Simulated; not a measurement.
The same calculation of CsSiI3, space group R3m as a Python script and as an input file (the Python package of the program (0.2.0)).

Script `partial.py`:
```python
# -*- coding: utf-8 -*-
from collections import Counter
import itertools
import json
import logging
import sys

import dft as az
import numpy as np

logging.basicConfig(stream=sys.stdout, format="%(levelname)s:%(name)s:%(message)s")
log = logging.getLogger("cssii3")
log.setLevel(logging.INFO)


def main():
    lattice = az.Lattice.of(
        [4.242307, 2.449297, 3.691169],
        [-4.242307, 2.449297, 3.691169],
        [0.0, -4.898594, 3.691169],
    )
    sites = [
        ("Cs", [0.001012, 0.001012, 0.001012]),
        ("Si", [0.462667, 0.462667, 0.462667]),
        ("I", [0.501876, 0.501876, 0.029384]),
        ("I", [0.501876, 0.029384, 0.501876]),
        ("I", [0.029384, 0.501876, 0.501876]),
    ]
    crystal = az.Crystal(lattice=lattice)
    for symbol, position in sites:
        crystal = crystal.atom(symbol, position)

    job = (
        crystal.calculation()
        .mixing("broyden")
        .kpoints(3, 3, 3, center="monkhorst-pack")
        .basis(450, xc_grid=3)
        .functional("r2SCAN")
        .scf(tolerance=1e-06)
        .occupations("fixed")
        .band_densities([("v3", "v1"), ("c1", "c1")])
    )
    out = job.run(events_out="events.ndjson")
    data = out.report
    with open("events.ndjson") as stream:
        kinds = Counter(json.loads(line)["event"] for line in stream)
    print("events:", {kind: kinds[kind] for kind in ("scf_iter", "scf_done", "notice", "finished")})
    cell = np.asarray(out.lattice.cell_ang)
    for names, window in zip([("v3", "v1"), ("c1", "c1")], out.band_densities().windows):
        density = window.outcome.density
        rho = density.channels[0].density_e_per_ang3
        axes = density.fft_grid_basis @ cell
        points = np.stack(np.meshgrid(*(np.arange(n) / n for n in rho.shape), indexing="ij"), axis=-1)
        print("bands", names, "electrons", np.round(window.outcome.n_electrons, 3), "peak", round(float(rho.max()), 3), "e/A^3")
        for index, site in enumerate(out.lattice.sites):
            offset = points - np.asarray(site.position_ang) @ np.linalg.inv(axes)
            offset -= np.round(offset)
            distance = np.min([np.linalg.norm((offset + image) @ axes, axis=-1) for image in itertools.product((-1, 0, 1), repeat=3)], axis=0)
            log.info(f"   {index} {site.symbol:2s} {100 * rho[distance < 1.2].sum() / rho.sum():5.1f} % within 1.2 A")


if __name__ == "__main__":
    main()
```

```console
$ python partial.py
DeckWarning: basis.ecutwfc = 450 eV is below the records' recommended 500 eV, and the density's cutoff is lower with it unless basis.ecutrho_ratio is high enough to keep the records' density cutoff: compare with a run at a higher cutoff
events: {'scf_iter': 7, 'scf_done': 1, 'notice': 2, 'finished': 1}
bands ('v3', 'v1') electrons [6.] peak 0.263 e/A^3
INFO:cssii3:   0 Cs   0.2 % within 1.2 A
INFO:cssii3:   1 Si   8.2 % within 1.2 A
INFO:cssii3:   2 I   14.1 % within 1.2 A
INFO:cssii3:   3 I   14.1 % within 1.2 A
INFO:cssii3:   4 I   14.1 % within 1.2 A
bands ('c1', 'c1') electrons [2.] peak 0.31 e/A^3
INFO:cssii3:   0 Cs   0.4 % within 1.2 A
INFO:cssii3:   1 Si  30.2 % within 1.2 A
INFO:cssii3:   2 I    5.9 % within 1.2 A
INFO:cssii3:   3 I    5.9 % within 1.2 A
INFO:cssii3:   4 I    5.9 % within 1.2 A
```
(Warnings from the package without file and line.)

`input.yaml`:
```yaml
crystal:
  lattice:
    - [4.242307, 2.449297, 3.691169]
    - [-4.242307, 2.449297, 3.691169]
    - [0.0, -4.898594, 3.691169]
  atoms:
    - { symbol: Cs, position: [0.001012, 0.001012, 0.001012] }
    - { symbol: Si, position: [0.462667, 0.462667, 0.462667] }
    - { symbol: I, position: [0.501876, 0.501876, 0.029384] }
    - { symbol: I, position: [0.501876, 0.029384, 0.501876] }
    - { symbol: I, position: [0.029384, 0.501876, 0.501876] }
basis:
  ecutwfc: 450.0
  xc_grid: 3
kpoints:
  mp_grid:
    grid: [3, 3, 3]
    shift: [0.0, 0.0, 0.0]
hamiltonian:
  xc: r2scan
scf:
  convergence:
    dr2_threshold: 1.0e-06
  mixing:
    algorithm: broyden
  occupations:
    method: fixed
output:
  band_densities:
    - { bands: [v3, v1] }
    - { bands: [c1, c1] }
```

Caveats:
- The settings weren't tested for convergence.
- The cutoff lies under the one recommended for these potentials.
- This cell is a computed structure, which may not be the phase found in nature.
- The windows are summed over all k-points with every state counted as full, the empty ones too; where a window cuts a degenerate level its bands share the weight. Values near the nuclei depend on the potentials. Spheres that overlap count density twice, so shares are no populations.
- Timing: 11 s on 1 thread of Arm Neoverse V2, with other jobs on the host, peak memory 0.58 GiB.

(A comment or docstring line of the script was reworded after the run, the code is as it ran; lines on the test bed's own set-up are left out of the output.)
